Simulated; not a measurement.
# Energy, volume and coordination in KF

Computed with DFT PBE, scalar-relativistic, plane waves, PAW. Settings: cutoff 420 eV, Γ-centred meshes spaced at most about 0.3 Å⁻¹ (2π included), Gaussian smearing. No spin polarisation.

These are static total energies at zero pressure. Rows are sorted by volume; energies count from the lowest form computed. Coordination counts F atoms around K (those within 1.25 times the shortest such distance or 1.15 times the sum of covalent radii). The table shows 7 of 8 forms computed.

```csv
row,form,source,atoms,coordination,V (Å³/atom),gap on mesh (eV),ΔE (meV/atom)
1,"caesium chloride type, Pm-3m",Materials Project,2,K 8,17.3,6.27,?
2,"tungsten carbide type, P-6m2",invented,2,K 6,19.8,5.65,62
3,"rock salt type, Fm-3m",COD,2,K 6,19.9,5.97,0
4,P6_3/mmc,invented,8,K 6,19.9,5.74,18
5,"nickel arsenide type, P6_3/mmc",invented,4,K 6,20.0,5.90,41
6,"zinc blende type, F-43m",invented,2,K 4,26.4,5.06,85
7,I4/mmm,invented,4,K 5,29.3,4.67,76
```

The cell of row 1:

```
K F
1.0
     3.25895    0.00000    0.00000
     0.00000    3.25895    0.00000
     0.00000    0.00000    3.25895
K F
1 1
Direct
  0.00000 0.00000 0.00000
  0.50000 0.50000 0.50000
```

Q: Estimate the missing energy, and say where the row ranks.

A: 103 meV/atom, which puts it above row 6, the highest in the table. Counting F atoms around K, row 1 has K 8 and the lowest form (row 3) has K 6.

The lowest form is a structure that the Crystallography Open Database (COD) lists.

Kohn–Sham gaps at this level usually fall short of measured ones. Cells relaxed within their symmetry can be saddle points. Some structure types and database cells were kept out of the candidates from the start, so a known form may be missing.
